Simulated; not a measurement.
Input of a run:

The input input.yaml:

```yaml
crystal:
  lattice:
    - [-1.6624996, 1.6624996, 5.70069652]
    - [1.6624996, -1.6624996, 5.70069652]
    - [1.6624996, 1.6624996, -5.70069652]
  atoms:
    - { symbol: Ta, position: [0.74958442, 0.74958442, 0.0] }
    - { symbol: Ta, position: [0.49958442, 0.99958442, 0.5] }
    - { symbol: P, position: [0.16641757, 0.16641757, 0.0] }
    - { symbol: P, position: [0.91641757, 0.41641757, 0.5] }
hamiltonian:
  xc: pbe
  pseudopotentials: { kind: paw }
kpoints:
  mp_grid: { grid: [11, 11, 11] }
scf:
  occupations: { method: gaussian, width: 0.023 }
output:
  forces: true
  stress: true
  eigenvalues: true
```

Potentials or basis: built-in PAW.

Launch:

```console
$ dft run input.yaml --threads 2 --pin off --max-ram 5632MiB --backend cpu --events-out ev --progress --plain --runs-dir out
```

(1) Predict the largest force.

(2) Predict the band gap on the k mesh.

(3) Predict the pressure.

Results:

(1) 0.013 eV/Å.

(2) none (metal or under the smearing width).

(3) 1.7 GPa.

Run time: a run of the PBE single point behind this (4 atoms in its input) needed 8.2 s of wall time on 2 threads of Arm Neoverse V1, with a peak memory of 0.45 GiB. The host was shared with other jobs. The program was a development build.
